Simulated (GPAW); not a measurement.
Input of a GPAW 26.7.0 run:

run.py

```python
import numpy as np
from ase.dft.bandgap import bandgap
from ase.io import read, write
from gpaw import GPAW, PW, setup_paths
from gpaw.response.df import DielectricFunction

setup_paths.insert(0, '.')

atoms = read('POSCAR')

calc = GPAW(mode=PW(450),
            xc='PBEsol',
            kpts={'size': (6, 6, 6), 'gamma': True},
            occupations={'name': 'fermi-dirac', 'width': 0.001},
            nbands=19,
            convergence={'density': 1e-06},
            maxiter=150,
            txt='gpaw.txt')
atoms.calc = calc
energy = atoms.get_potential_energy()
calc.write('gs.gpw')
write('result.traj', atoms)
print(f'Energy: {energy:.6f} eV')
print('Fermi level:', round(calc.get_fermi_level(), 4), 'eV')
print(f'Gap: {bandgap(calc)[0]:.4f} eV, direct: {bandgap(calc, direct=True)[0]:.4f} eV')

for size in [(18, 18, 18)]:
    name = 'x'.join(str(n) for n in size)
    dense = calc.fixed_density(kpts={'size': size, 'gamma': True},
                               nbands=36, convergence={'bands': 30, 'eigenstates': 1e-7},
                               update_fermi_level=True, txt=f'dense-{name}.txt')
    dense.write(f'{name}.gpw', mode='all')
    df = DielectricFunction(f'{name}.gpw', frequencies=np.array([0.0]), hilbert=False, eta=0.001,
                            ecut=80, nbands=30, intraband=False, txt=f'df-{name}.txt')
    for xc in ['RPA']:
        for direction in ['x', 'y', 'z', [0, 1, 1], [1, 0, 1], [1, 1, 0]]:
            e0, e = df.get_macroscopic_dielectric_constant(xc=xc, direction=direction)
            print(f'{name} {xc} {direction}: {e0:.4f} without, {e:.4f} with local fields')
```

POSCAR

```
SnS
1.0
    0.0000000000      3.2651420000      3.2651420000
    3.2651420000      0.0000000000      3.2651420000
    3.2651420000      3.2651420000      0.0000000000
Sn S
1 1
Direct
    0.0000000000      0.0000000000      0.0000000000
    0.2500000000      0.2500000000      0.2500000000
```

Potentials or basis: PAW data sets generated in the run's folder for this functional, pw.

The run is started by

```sh
$ gpaw-setup -f PBEsol S Sn
$ OMP_NUM_THREADS=1 python run.py
```

What does it give for the electronic dielectric tensor (diagonal)?

9.79.

What does it give for the band gap on the k mesh?

0.23 eV, indirect (least direct gap 0.67 eV).

Electronic dielectric tensor:
```
9.79 0.00 0.00
0.00 9.79 0.00
0.00 0.00 9.79
```

Caveat: the gap is small at this level, which inflates the dielectric constant; the long-wavelength limit can be off by a per cent or two; spin-orbit coupling is left out, which moves the levels of the heavy elements. A k mesh can miss the band edges.

Timing: a run of the GPAW calculation behind this (2 atoms in its input) needed 3.3 min (wall time) on one thread of Arm Neoverse V2. The host was shared with other jobs.
